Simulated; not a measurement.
## What a trial cell of ZrS2 relaxes into

These are results of DFT PBE, scalar-relativistic, plane waves, PAW, not measurements. Cutoff 420 eV, Gaussian smearing, Γ-centred meshes. Cell and atoms relax first on a coarse mesh and then on a finer one. In between, the cell is made exact in the group found at 0.06 Å. In metals the finer mesh still leaves noise of several meV/atom or more. The steps can't lower the symmetry of their start. No spin polarisation in the relaxation; trial moments died out in a coarse test.

The guess for ZrS2 was made by a generator: random cell by space group and Wyckoff sites (P4/mmm, No. 123). Lengths were set from tabulated atomic sizes, so they are only a guess.

Space group P4/mmm (No. 123). a = 4.423 Å, b = 4.423 Å, c = 3.963 Å, α = 90.00°, β = 90.00°, γ = 90.00°
```csv
atom,site,symmetry,x,y,z
Zr,1a,4/mmm,0.0000,0.0000,0.0000
S,1d,4/mmm,0.5000,0.5000,0.5000
S,1b,4/mmm,0.0000,0.0000,0.5000
```

The zero of energy is the elements' standard structures at the same level; no fitted shifts are applied.

Task: Where does the relaxation end?

Result: The symmetry stays P4/mmm (No. 123). The volume per atom shrinks by 16.9 %, from 25.8 to 21.5 Å³. The shortest distance goes from 1.98 Å (Zr–S) to 2.46 Å (Zr–S). The ratio c/a of the conventional cell changes by a factor of 1.52. The energy falls by about 1.4 eV/atom (the start's value is from the coarse mesh). Conventional cell: a = 3.617 Å, c = 4.920 Å. Zr is surrounded by 2 S at 2.46 Å; S on its first site has 4 S at 2.56 Å; S on its second site has 2 Zr at 2.46 Å and 4 S at 2.56 Å.

```
Zr S
1.0
     3.61727    0.00000    0.00000
     0.00000    3.61727    0.00000
     0.00000    0.00000    4.92027
Zr S
1 2
Direct
  0.00000 0.00000 0.00000
  0.50000 0.50000 0.50000
  0.00000 0.00000 0.50000
```

Task: How does it come out in energy, and is it a metal?

Result:

* Formation energy: +0.32 eV/atom
* Gap on the 14×14×10 mesh of the 3-atom cell: 0 eV (a metal)

It can't be a ground state, since the elements alone are lower.

The last run used Gaussian smearing of 0.10 eV. The reference form of S is held partly by dispersion forces, which this level lacks. Symmetry constrained the relaxation, so the result can be a saddle point. Another cell of ZrS2 relaxed alike, in P-3m1 (a cell as deposited in COD), lies 1.89 eV/atom lower, so this cell isn't the stable form at this level.

Wall times with 3 atoms in the input, where recorded: PBE single point (2 runs), 1.8 to 7.5 s each; PBE cell relaxation (4 runs), 14 to 66 s each. They ran on one thread of Intel Xeon at 2.7 GHz. Launch command: `dft run input.yaml --threads 1 --pin off --max-ram 2560MiB --backend cpu --events-out ev --progress --plain --runs-dir out`. Each time covers all that its run computed. The hosts were shared with other jobs. The program was a development build.
